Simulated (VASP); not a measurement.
# k-point mesh for one kind of calculation, energy against shortest distances from each atom, periodic images included

VASP 6.6.1, relaxation of the atoms. Wanted: energy within 2 meV/atom; shortest distances from each atom, periodic images included within 0.005 Å.

For each material the setting was tightened step by step while the others stayed fixed. A value counts as enough if it and every tighter one keep the quantity within half of the tolerance of the tightest run.

In 5 of the 9 series the energy asks for a tighter value than the shortest distances from each atom, periodic images included, in 1 it is the other way round, and in 3 both need the same.

| Material | Functional | Energy: mesh (spacing, 1/Å) | Shortest distances from each atom, periodic images included: mesh (spacing, 1/Å) |
|---|---|---|---|
| CoSi₂ (P1) | PBEsol+U | 8 × 8 × 8 (0.25) | 6 × 6 × 6 (0.34) |
| PbO (P1) | LDA | 5 × 5 × 4 (0.31) | 3 × 3 × 2 (0.63) |
| AgI (P1) | rSCAN | 5 × 5 × 3 (0.32) | 5 × 5 × 3 (0.32) |
| GaN (P1) | PBEsol | 7 × 7 × 4 (0.33) | ≤ 3 × 3 × 2 (≥ 0.76) |
| BaTiO₃ (P1) | PBEsol | 4 × 4 × 4 (0.39) | 5 × 5 × 5 (0.31) |
| MgO (P1) | SCAN | 5 × 5 × 3 (0.44) | ≤ 3 × 3 × 2 (≥ 0.73) |
| WS₂ (P1) | LDA | 5 × 5 × 5 (0.46) | 5 × 5 × 5 (0.46) |
| WS₂ (P1) | PBEsol | 5 × 5 × 2 (0.46) | 5 × 5 × 2 (0.46) |
| La₂O₃ (P1) | PBEsol | 3 × 3 × 4 (0.48) | 2 × 2 × 3 (0.64) |

A ≤ means that even the loosest run tried was enough; a > means that the value before the tightest run was still off, so the need isn't settled.

The spacing is the largest over the three reciprocal axes, with the factor 2π.

Space groups are those of the cells as run; some cells were distorted on purpose.

Wall time of the runs: PBEsol+U relaxation (3 atoms), 44 min on 4 MPI ranks; PBEsol relaxation (4 runs, 4 to 6 atoms), 32 min to 2.9 h each on 4 to 8 MPI ranks; LDA relaxation (2 runs, 3 to 4 atoms), 32 to 73 min each on 4 to 8 MPI ranks; rSCAN relaxation (4 atoms), 2.8 h on 8 MPI ranks; SCAN relaxation (4 atoms), 2.9 h on 2 MPI ranks. They ran on various Intel Xeon processors. The times give a sense of scale, and aren't a controlled comparison. The hosts were shared with other jobs, which can slow a run.
